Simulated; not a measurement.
# Energy ranking of SmAg structures

The calculation used DFT PBE, scalar-relativistic, plane waves, PAW, and for the lanthanide a 4f-in-core norm-conserving potential. All cells share a 690 eV cutoff and Γ-centred k meshes spaced at most about 0.3 Å⁻¹ (about 0.25 or finer for metals, 2π included). No spin polarisation.

The zero of energy is the elements' standard structures at the same level; no fitted shifts are applied.

These are static total energies at zero pressure. Only the structures computed here compete, so a lower one can exist.

Invented guesses and database cells were relaxed alike, and ends that match in structure were merged. ΔE counts from the first row. Coordination counts all near atoms (those within 1.25 times the shortest distance at each site; a plus sign parts nearer from farther groups; a slash parts the counts of unlike sites). The ends were matched against large subsets of the Crystallography Open Database and the Materials Project, so a missing match doesn't prove that a structure is unreported.

| # | reached from | type and space group | atoms | Å³/atom | coordination | ΔE (meV/atom) | gap on mesh (eV) | in databases |
| --- | --- | --- | --- | --- | --- | --- | --- | --- |
| 1 | a cell as deposited in COD | caesium chloride, Pm-3m (No. 221) | 2 | 25.4 | Sm 8+6, Ag 8+6 | 0 | 0.00 | COD |
| 2 | random cell | P4/nmm (No. 129) | 4 | 25.7 | Sm 5+8, Ag 9+4 | 111 | 0.00 | no match |
| 3 | random cell | R-3m (No. 166) | 6 | 25.3 | Sm 6+6/16, Ag 6+6 | 176 | 0.00 | no match |

The lowest: Space group Pm-3m (No. 221), cubic, a = 3.702 Å. Around Sm lie 8 Ag at 3.21 Å and 6 Sm at 3.70 Å; Ag has 8 Sm at 3.21 Å and 6 Ag at 3.70 Å. Its energy over the elements is −0.31 eV/atom. It is a structure that the Crystallography Open Database (COD) lists.

```
CELL_PARAMETERS angstrom
3.70154 0.00000 0.00000
0.00000 3.70154 0.00000
0.00000 0.00000 3.70154
ATOMIC_POSITIONS crystal
Sm 0.50000 0.50000 0.50000
Ag 0.00000 0.00000 0.00000
```

The second: Space group P4/nmm (No. 129), tetragonal, a = 3.757 Å, c = 7.296 Å. Sm is surrounded by 5 Ag at 3.15–3.16 Å, 8 Sm at 3.61–3.76 Å and 1 Ag at 4.15 Å; Ag is surrounded by 4 Ag at 3.02 Å, 5 Sm at 3.15–3.16 Å, 4 Ag at 3.76 Å and 1 Sm at 4.15 Å. Counting all near atoms, the first has Sm 8+6, Ag 8+6 and the second has Sm 5+8, Ag 9+4. Cells relaxed within their symmetry can be saddle points.

```xyz
4
Lattice="3.7567 0.0000 0.0000 0.0000 3.7567 0.0000 0.0000 0.0000 7.2955" Properties=species:S:1:pos:R:3 pbc="T T T"
Sm    0.0000    1.8783    6.0742
Sm    1.8783    0.0000    1.2213
Ag    0.0000    1.8783    2.9274
Ag    1.8783    0.0000    4.3681
```

Some structure types and database cells were kept out of the candidates from the start, so a known form may be missing.

The lanthanide is trivalent by construction, without f bands, f moments or other valences. The reference runs of the other elements, and any phases without the lanthanide, used 420 eV, which shifts energies against them by under 10 meV/atom. The lanthanide's reference is the lowest of its hcp, dhcp and fcc cells.
